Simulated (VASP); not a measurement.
Set up this calculation in VASP 6.6.1, as the native input.

```yaml
Task: relaxation of shape and atoms at fixed volume
Functional: LDA
Potentials_or_basis: VASP PAW LDA potentials, release 64 (Si, O)
Cutoff: 600 eV
k_mesh: 6 × 6 × 5
Occupations: gaussian, width 0.03 eV
Spin: no spin polarisation
Further_INCAR_settings: ALGO = Normal; EDIFF = 1e-07; IBRION = 2; EDIFFG = -0.01; NSW = 40; ISIF = 4
```

The structure of SiO2 (Quartz) lies in POSCAR:

```
SiO2                                    
1.0
    4.8952788207     -0.0000000000      0.0000000000
   -2.4476394104      4.2394358174      0.0000000000
    0.0000000000     -0.0000000000      5.4011679855
  Si              O             
     3     6
Direct
     0.5361353412048434    0.0000000000000000    0.3333333332999970
     1.0000000000000000    0.5361353412048434    0.6666666667000030
     0.4638646587951565    0.4638646587951565    0.0000000000000000
     0.1336898829254788    0.4110253287433281    0.8885982588750425
     0.5889746712566718    0.7226645541821508    0.2219315921750394
     0.2773354458178492    0.8663101170745212    0.5552649255750455
     0.4110253287433281    0.1336898829254788    0.1114017411249576
     0.7226645541821508    0.5889746712566718    0.7780684078249605
     0.8663101170745212    0.2773354458178492    0.4447350744249547
```

The cell isn't the ideal one: a relaxed cell with its volume scaled by 1.02.

These files were run (other wordings do the same):

INCAR

```
SYSTEM = SiO2
ALGO = Normal ; EDIFF = 1E-7
EDIFFG = -0.01 ; ENCUT = 600
GGA = CA ; IBRION = 2
ISIF = 4 ; ISMEAR = 0
KPAR = 4 ; LASPH = .TRUE.
LCHARG = .FALSE. ; LREAL = .FALSE.
LWAVE = .FALSE. ; NELM = 80
NSW = 40 ; PREC = Accurate
SIGMA = 0.03
```

KPOINTS

```
k-points
0
G
  6 6 5
  0 0 0
```

Potentials or basis: VASP PAW LDA potentials, release 64 (Si, O).

The run is started by

```console
$ cat potpaw_LDA.64/Si/POTCAR potpaw_LDA.64/O/POTCAR > POTCAR
$ mpirun -np 4 vasp_std > vasp.out
```

Results of the run:

```yaml
Energy_gained_by_relaxing: 2.4 meV/atom
Ionic_steps: 10
Pressure_after_relaxing: -0.7 GPa
Largest_force_after_relaxing: 0.003 eV/Å
Band_gap_on_the_k_mesh: 5.76 eV, indirect (least direct gap 6.07 eV)
```

Caveat: an odd mesh through Γ misses points on the zone boundary, where band edges often lie.

It took 3.5 min on 4 MPI ranks on AMD EPYC 7R13 Processor (Zen 3), with other jobs on the host, peak memory 0.24 GiB a rank.
